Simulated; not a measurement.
The system is Bi2S2O.

```
CELL_PARAMETERS angstrom
3.95410 0.00000 0.00000
0.00000 3.95410 0.00000
0.00000 0.00000 14.05058
ATOMIC_POSITIONS crystal
Bi 0.00000 0.50000 0.41091
Bi 0.50000 0.00000 0.58909
Bi 0.50000 0.00000 0.13350
Bi 0.00000 0.50000 0.86650
S 0.50000 0.00000 0.31251
S 0.00000 0.50000 0.68749
S 0.00000 0.50000 0.10569
S 0.50000 0.00000 0.89431
O 0.50000 0.50000 0.50000
O 0.00000 0.00000 0.50000
```

The cell comes from a database or a generator and needn't be the stable form of this composition.

Base run:

| Property | Result |
| --- | --- |
| Program | unnamed code |
| Functional | LDA |
| Potentials or basis | all-electron LAPW, scalar-relativistic |
| Cutoff | 291 eV (chosen from the basis error) |
| Basis error allowed | 0.002 eV/atom |
| k mesh | 7 × 7 × 2 |
| Occupations | fermi-dirac, width 0.05 eV |
| Spin | no spin polarisation |

Its results: band gap on the k mesh 1.07 eV, direct; pressure -3.4 GPa; largest force 0.099 eV/Å.

Question: The run is repeated on the same cell with these changes: functional from LDA to PBEsol. What comes out?

Answer: Band gap on the k mesh 1.09 eV, direct; pressure -1.4 GPa; largest force 0.131 eV/Å.

PBEsol binds less tightly than LDA, so the same cell stands under more pressure.

Caveats: spin-orbit coupling is left out, which as a rule narrows the gap of such compounds by several tenths of an eV; the mesh misses the band edges, which the band path finds closer together; this functional lacks dispersion, which binds the layers, so the pressure and a relaxed spacing across them are unreliable (some runs).

Wall times with 10 atoms in the input: PBEsol band structure, 51 s; LDA band structure, 53 s. They ran on 8 threads of Intel Xeon Platinum 8488C (Sapphire Rapids). Launch command: `dft run input.yaml --threads 8 --pin off --max-ram 24576MiB --backend cpu --events-out ev --progress --plain --runs-dir out`. The times give a sense of scale, and aren't a controlled comparison. The hosts were shared, so the times are rough. The program was a development build.
